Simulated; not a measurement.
(111) slab cut from the bulk of AlGaP$_{2}$, P-4m2 (No. 115); the slab's formula is AlGaP2:

```yaml
crystal:
  lattice:
    - [5.45757, 0.00000, 0.00000]
    - [-2.72878, 6.09708, 0.00000]
    - [0.00000, 0.00000, 26.59188]
  atoms:
    - { symbol: Al, position: [0.69992, 0.39985, 0.28204] }
    - { symbol: P, position: [0.29976, 0.09951, 0.30495] }
    - { symbol: Ga, position: [0.39985, 0.79969, 0.32792] }
    - { symbol: P, position: [0.99994, 0.49987, 0.35089] }
    - { symbol: Al, position: [0.09977, 0.19954, 0.37381] }
    - { symbol: P, position: [0.69960, 0.89921, 0.39672] }
    - { symbol: Ga, position: [0.79969, 0.59939, 0.41969] }
    - { symbol: P, position: [0.39978, 0.29957, 0.44266] }
    - { symbol: Al, position: [0.49962, 0.99923, 0.46557] }
    - { symbol: P, position: [0.09945, 0.69890, 0.48848] }
    - { symbol: Ga, position: [0.19954, 0.39908, 0.51146] }
    - { symbol: P, position: [0.79963, 0.09926, 0.53443] }
    - { symbol: Al, position: [0.89946, 0.79893, 0.55734] }
    - { symbol: P, position: [0.49930, 0.49859, 0.58025] }
    - { symbol: Ga, position: [0.59939, 0.19877, 0.60322] }
    - { symbol: P, position: [0.19948, 0.89896, 0.62619] }
    - { symbol: Al, position: [0.29931, 0.59862, 0.64911] }
    - { symbol: P, position: [0.89914, 0.29829, 0.67202] }
    - { symbol: Ga, position: [0.99923, 0.99847, 0.69499] }
    - { symbol: P, position: [0.59932, 0.69865, 0.71796] }
```

Method: DFT PBEsol, scalar-relativistic, plane waves, PAW. Plane waves to 420 eV, a k mesh through Γ of 6×5×1 on the computed 20-atom cell and Gaussian smearing (0.05 eV); no spin polarisation. A dipole correction removes the field between periodic images along c.

Task: What forces act on the atoms?

Result:
```tsv
atom	Fx (eV/Å)	Fy (eV/Å)	Fz (eV/Å)
Al1	-0.861	0.036	0.620
P2	0.283	-0.279	-0.596
Ga3	-0.344	0.487	0.457
P4	0.443	-0.074	-0.355
Al5	0.395	-0.126	-0.087
P6	0.330	-0.179	-0.266
Ga7	-0.210	0.096	0.201
P8	-0.025	0.021	-0.027
Al9	-0.108	0.052	0.086
P10	0.143	-0.025	-0.055
Ga11	0.116	-0.012	0.109
P12	0.055	-0.023	-0.235
Al13	-0.297	-0.052	0.074
P14	0.071	0.014	-0.180
Ga15	0.141	-0.082	0.152
P16	0.427	0.309	0.169
Al17	0.279	0.011	0.177
P18	-0.103	0.646	0.541
Ga19	-1.521	-0.844	-1.120
P20	0.786	0.024	0.335
```

Cost: 1 run of about 3.2 core-minutes, on Intel Xeon Platinum 8488C (Sapphire Rapids) (shared hosts).